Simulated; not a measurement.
# How much do the gradients of SrI2O6 depend on the method?

Cell: a computed structure from the Materials Project (it need not be an observed phase), taken as it stands.

```cif
data_SrI2O6
_symmetry_space_group_name_H-M 'P2_1'
_symmetry_Int_Tables_number 4
_cell_length_a 6.1967
_cell_length_b 5.4476
_cell_length_c 10.6079
_cell_angle_alpha 90.000
_cell_angle_beta 90.563
_cell_angle_gamma 90.000
loop_
_atom_site_label
_atom_site_type_symbol
_atom_site_symmetry_multiplicity
_atom_site_Wyckoff_symbol
_atom_site_fract_x
_atom_site_fract_y
_atom_site_fract_z
Sr Sr 2 a 0.2244 0.0967 0.7421
I3 I 2 a 0.2752 0.9945 0.3953
I4 I 2 a 0.2701 0.4864 0.0727
O7 O 2 a 0.0150 0.3382 0.1144
O8 O 2 a 0.1327 0.8118 0.2760
O9 O 2 a 0.1473 0.8835 0.5390
O10 O 2 a 0.3536 0.3060 0.9360
O11 O 2 a 0.4639 0.3386 0.5957
O12 O 2 a 0.5519 0.8535 0.8067
```

One atom of each set is listed.

First run. Computed with an electronic-structure code: DFT, PBE, plane waves and PAW, scalar-relativistic, 420 eV cutoff, Γ-centred 4×4×2 k-points, Fermi–Dirac smearing 0.02 eV.

```tsv
site	V_zz (10²¹ V/m²)	η
Sr	5.73	0.35
I3	-49.5	0.08
I4	-49.1	0.07
O7	13.79	0.17
O8	13.92	0.23
O9	14.03	0.15
O10	13.74	0.19
O11	14.26	0.15
O12	14.29	0.08
```

Second run. The same atoms and settings, except that the functional is r2SCAN and the cutoff is 500 eV.

Q: Given the first result, estimate the second.

A: 

| site | V_zz | η | change of V_zz |
| --- | --- | --- | --- |
| Sr | 5.74 | 0.36 | +0.01 |
| I3 | -52.0 | 0.07 | -2.56 |
| I4 | -51.8 | 0.07 | -2.70 |
| O7 | 14.56 | 0.16 | +0.77 |
| O8 | 14.58 | 0.22 | +0.66 |
| O9 | 14.79 | 0.14 | +0.76 |
| O10 | 14.38 | 0.17 | +0.64 |
| O11 | 14.96 | 0.14 | +0.70 |
| O12 | 15.08 | 0.07 | +0.79 |

The largest change of V_zz is on I4, from -49.1 to -51.8. In per cent, |V_zz| changes by 0 on Sr, +5 to +6 on I, +5 to +6 on O (all sites that start above 0.5).

Without spin–orbit coupling the gradients at and beside I can be off by some per cent, at some sites by more.
For the second run: The largest force is 0.8 eV/Å, so the atoms aren't at the calculated equilibrium and relaxing them would move these values. With these PAW files V_zz is typically within 2 to 3 % of all-electron values, but misses above 10 % occur on I.

Of two timed runs behind this (inputs of 18 atoms), the shorter needed 86 s of wall time and the longer 2.4 min, on one thread of Arm Neoverse V2. Launch command: `dft run input.yaml --threads 1 --pin off --max-ram 2560MiB --backend cpu --events-out ev --progress --plain --runs-dir out`. The hosts were shared, and the program was a development build.
